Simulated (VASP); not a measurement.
Runs of VASP 6.6.1 on CuCl2. It takes space group I4/mmm (No. 139, tetragonal). Conventional cell: a = 4.510 Å, b = 4.510 Å, c = 13.720 Å, α = 90.00°, β = 90.00°, γ = 90.00°. Cu (site symmetry 4/mmm) is surrounded by 4 Cl at 2.25 Å. Cl (site symmetry mmm) is surrounded by 2 Cu at 2.25 Å. Measurements of this composition are mostly on another form, of space group No. 12.

```csv
task,level,potentials or basis,U,cutoff (eV),smearing,LDAUTYPE,hund's J,gap on the mesh (eV),pressure (GPa)
single point,RPBE+U,"VASP PAW PBE potentials, release 64 (Cu_GW, Cl_GW)",Cu d U = 5 eV,550,tetrahedron,-,-,none,-0.1
single point,PBE,"VASP PAW PBE potentials, release 64 (Cu, Cl)",-,520,gaussian 0.05 eV,-,-,none,0.3
single point,LDA,"VASP PAW LDA potentials, release 64 (Cu, Cl)",-,500,gaussian 0.1 eV,-,-,none,(a)
density of states,LDA+U,"VASP PAW LDA potentials, release 64 (Cu, Cl)","Cu d U = 5.3 eV, J = 1.0 eV",520,gaussian 0.1 eV,1,1,none,-2.1
```

Alike in all rows: no spin polarisation; cell as given; k mesh 8 × 8 × 8.

Estimate the missing entries.

(a) -1.9.

Caveats: an odd number of electrons without spin polarisation forces a metal; a magnetic or distorted state may lie lower; the run has no spin polarisation; U without spin polarisation on a metal has little footing (some runs); semilocal functionals often make such compounds metallic where correlation or magnetic order opens a gap, which also shifts bond lengths (some runs); the PAW data sets were made with another functional, which shifts forces and pressure a little (some runs); tetrahedron occupations give inexact forces and stress in metals (some runs).

A gap of «none» marks a metal or a gap under the smearing width.

Cost: 4 timed runs behind this (inputs of 3 atoms) needed 4.4 to 6.6 min of wall time each, on one MPI rank of AMD EPYC 9R14 (Zen 4) or Intel Xeon Platinum 8259CL (Skylake/Cascade Lake). For example: LDA single point, 4.4 min; PBE single point, 5.3 min; RPBE+U single point, 6.6 min. Each time covers all that its run computed. The hosts were shared with other jobs.
